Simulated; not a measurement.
Stress against strain in NbN

```yaml
crystal:
  lattice:
    - [2.96700, 0.00000, 0.00000]
    - [-1.48350, 2.56950, 0.00000]
    - [0.00000, 0.00000, 5.53800]
  atoms:
    - { symbol: Nb, position: [0.33333, 0.66667, 0.25000] }
    - { symbol: Nb, position: [0.66667, 0.33333, 0.75000] }
    - { symbol: N, position: [0.00000, 0.00000, 0.00000] }
    - { symbol: N, position: [0.00000, 0.00000, 0.50000] }
```

Atoms are numbered in the order listed.

The geometry is COD entry 1539168, unchecked; take it as a test cell.

Theory: DFT, PBE, all-electron LAPW, scalar-relativistic.

The runs use a Γ-centred 14×14×7 k mesh, Fermi–Dirac smearing of 0.05 eV, basis error target 0.5 meV/atom, no spin polarisation.

The strain is applied along the Cartesian axes of the cell as listed (the other components stay zero). Fractional coordinates are held (clamped ions).

σ is the change of stress from the unstrained cell, whose pressure is 5.42 GPa (positive in compression); in σ tension is positive, so slopes are stress–strain coefficients at that pressure. In a metal the k mesh adds noise.

Only quantities that a quadratic follows smoothly over the whole series are listed; rougher ones are left out.

| εxx = εyy | σzz (GPa) | σxx (GPa) |
| --- | --- | --- |
| -0.0300 | -12.69 | -29.04 |
| -0.0100 | -3.79 | -8.79 |
| 0.0000 | 0.00 | 0.00 |
| 0.0100 | 3.41 | 7.98 |
| 0.0200 | 6.48 | 15.20 |
| 0.0300 | 9.26 | 21.72 |

Task: Fit the series and read off the stiffness at zero strain.

Result: Least-squares fits y = p0 + p1 x + p2 x² to the rows give σzz (GPa): p1 = 365, p2 = -1900; σxx (GPa): p1 = 845, p2 = -4100. So C13 + C23 = 365 GPa and C11 + C12 = 845 GPa, for these axes.

Task: One run, at εxx = εyy = -0.0200, is withheld. Predict its row.

Result: The fits give -8.07, -18.53; the run gave -8.00, -18.46.

Cost: 7 timed runs behind this (inputs of 4 atoms) needed 38 s to 1.7 min of wall time each (median 70 s), on one thread of various Arm Neoverse and Intel Xeon processors. Launch command: `dft run input.yaml --threads 1 --pin off --max-ram 4096MiB --backend cpu --events-out ev --progress --plain --runs-dir out`. The hosts were shared with other jobs. The program was a development build.
